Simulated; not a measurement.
# GaN with Si replacing Ga: Gradients around a point defect

Defect: Si replacing Ga, cell charge +1, 48 atoms; a supercell of GaN (wurtzite type, P6_3mc) built from an entry of the Crystallography Open Database (COD), with the ions relaxed around the defect (PBE).

```xyz
48
Lattice="6.3600 0.0000 0.0000 -4.7700 8.2619 0.0000 0.0000 0.0000 10.3320" Properties=species:S:1:pos:R:3 pbc="T T T"
Si   -0.0011    1.8374    0.0238
Ga    0.0002    1.8365    5.1739
Ga   -1.5940    4.5927    0.0280
Ga   -1.5830    4.5887    5.1881
Ga   -3.2025    7.3314    0.0311
Ga   -3.1824    7.3475    5.1879
Ga    3.1816    1.8684    0.0338
Ga    3.1798    1.8305    5.1849
Ga    1.5951    4.5682    0.0320
Ga    1.5836    4.5834    5.1856
Ga    0.0197    7.3467    0.0368
Ga    0.0021    7.3507    5.1859
Ga    1.5937    0.9124    2.5832
Ga    1.5729    0.9236    7.7656
Ga   -0.0011    3.6780    2.5835
Ga    0.0000    3.6529    7.7678
Ga   -1.5897    6.4283    2.6149
Ga   -1.5868    6.4332    7.7621
Ga    4.7663    0.9144    2.5856
Ga    4.7870    0.9256    7.7650
Ga    3.1819    3.6759    2.6210
Ga    3.1810    3.6746    7.7570
Ga    1.5893    6.4217    2.6183
Ga    1.5861    6.4205    7.7612
N    -0.0002    1.8349    1.8052
N     0.0003    1.8359    7.1187
N    -1.5914    4.5926    1.9653
N    -1.5783    4.5886    7.1504
N    -3.1833    7.3406    1.9671
N    -3.1829    7.3520    7.1501
N     3.1801    1.8395    1.9625
N     3.1796    1.8227    7.1594
N     1.5924    4.5860    1.9690
N     1.5794    4.5806    7.1448
N     0.0028    7.3439    1.9715
N     0.0024    7.3580    7.1458
N     1.5840    0.9226    4.5274
N     1.4701    0.9904    9.7707
N    -0.0014    3.6613    4.5251
N    -0.0024    3.5204    9.7691
N    -1.5895    6.4282    4.5619
N    -1.5803    6.4528    9.7198
N     4.7761    0.9249    4.5280
N     4.8895    0.9953    9.7695
N     3.1819    3.6699    4.5662
N     3.1854    3.6782    9.7077
N     1.5892    6.4226    4.5628
N     1.5767    6.4000    9.7147
```

Atoms are numbered from 1 in the order listed; like atoms form one site, named after its first atom.

The defect sits at fractional position (0.1666, 0.2224, 0.0023).

The numbers come from a DFT calculation (PBE, plane waves and PAW (field gradients read without the response of the frozen cores, which leaves them typically 4 to 6 % off), scalar-relativistic, 420 eV cutoff, Γ-centred 4×3×3 k-points, Fermi–Dirac smearing 0.01 eV, cell charge +1).

Conventions: |V_zz| ≥ |V_yy| ≥ |V_xx|, η = (V_xx − V_yy)/V_zz, C_Q = eQV_zz/h.

Moments used: Q(14N) = 20.44 mb; Q(69Ga) = 171.0 mb. A dash for C_Q marks nuclei without such a moment.

Task: What gradients do the nuclei at and around the defect feel?

Result: The run is not spin-polarised.

```csv
site,atoms alike,distance (Å),to the next image (Å),V_zz (10²¹ V/m²),η,C_Q (MHz)
Si,1,0.00,6.36,-0.29,0.34,–
N25,1,1.78,6.60,1.08,0.06,0.535
N40,1,1.78,6.60,0.99,0.20,0.488
N44,1,1.79,5.00,1.19,0.36,0.587
N38,1,1.80,5.00,1.17,0.55,0.579
Ga15,1,3.15,7.09,3.42,0.31,14.1
Ga13,1,3.15,5.49,3.23,0.33,13.4
Ga19,1,3.15,5.49,3.28,0.31,13.6
Ga16,1,3.16,7.10,3.99,0.12,16.5
Ga6,1,6.06,6.07,0.98,0.74,4.03
N41,1,6.65,6.65,0.12,0.98,0.059
```

The nearest sites are listed, then the nearest (where missing) and the farthest of each element: 11 of 48 sites, with |V_zz| up to 4.71 on the others.

In the pure host the sites of Ga and N aren't cubic and carry a gradient already, which isn't given here, so their values aren't the defect's effect alone.

The impurity has 4 N at 1.78–1.80 Å.

The defect repeats with the cell of 48 atoms, so it feels its images. Ga6 and N41 lie about as near to a second image as to the first, so V_zz and η there (zeros too) aren't those beside a lone defect. The shape of the repeated cell lowers the symmetry of the defect's site from 3m to 1, so η and the spread among like neighbours partly reflect the cell. A uniform background compensates the cell's charge. The cell keeps the host's lattice, and with the defect in it the PBE pressure is 6 GPa (in a charged cell this depends on the convention for the mean potential). Where η is near 1 the sign of V_zz means little.

The relaxation (7 steps) took 9 min of wall time (34 min of CPU time) and 4.6 GiB at its peak, on 4 threads of Intel Xeon Platinum 8259CL CPU @ 2.50GHz (Skylake/Cascade Lake) (x86_64; 16 cores open to the job, memory cap 8.0 GiB, no GPU), a shared host with a load of 0.7 a core.
